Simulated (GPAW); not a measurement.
Crystal: Ag.

```
CELL_PARAMETERS angstrom
0.00000 2.04275 2.04275
2.04275 0.00000 2.04275
2.04275 2.04275 0.00000
ATOMIC_POSITIONS crystal
Ag 0.00000 0.00000 0.00000
```

| Item | Value |
| --- | --- |
| Program | GPAW 26.7.0 |
| Task | relaxation of cell and atoms |
| Functional | PBEsol |
| Dispersion | D3(BJ) |
| Potentials or basis | PAW data sets generated in the run's folder for this functional |
| Cutoff | 600 eV |
| Basis | pw |
| k mesh | 11 × 11 × 11 |
| Occupations | fermi-dirac, width 0.05 eV |
| Spin | no spin polarisation |

At the start: pressure -8.1 GPa; volume 17.05 Å³/atom.

Task: Where does the relaxation end?

Result: Over 4 steps the energy falls by 31.9 meV/atom and the volume is 15.91 Å³/atom (-6.7 %); space group Fm-3m (No. 225, to 0.05 Å).

Step by step:
```
step  energy change (eV)  largest force (eV/Å)  pressure (GPa)  volume (Å³)
   1              0.0000                0.0000           -8.11        17.05
   2             -0.0244                0.0000           -4.23        16.43
   3             -0.0318                0.0000            0.69        15.83
   4             -0.0319                0.0000           -0.04        15.91
```

Final structure:
```
CELL_PARAMETERS angstrom
0.00000 1.99607 1.99607
1.99607 0.00000 1.99607
1.99607 1.99607 0.00000
ATOMIC_POSITIONS crystal
Ag 0.00000 0.00000 0.00000
```

Caveat: the real-space grid changes only in steps as the cell moves; pairwise dispersion overbinds metals, which lowers pressure and volume.

The PBEsol+D3(BJ) cell relaxation behind this took 34 s (wall time) on one thread of Intel Xeon Platinum 8488C (Sapphire Rapids). The host was shared with other jobs.
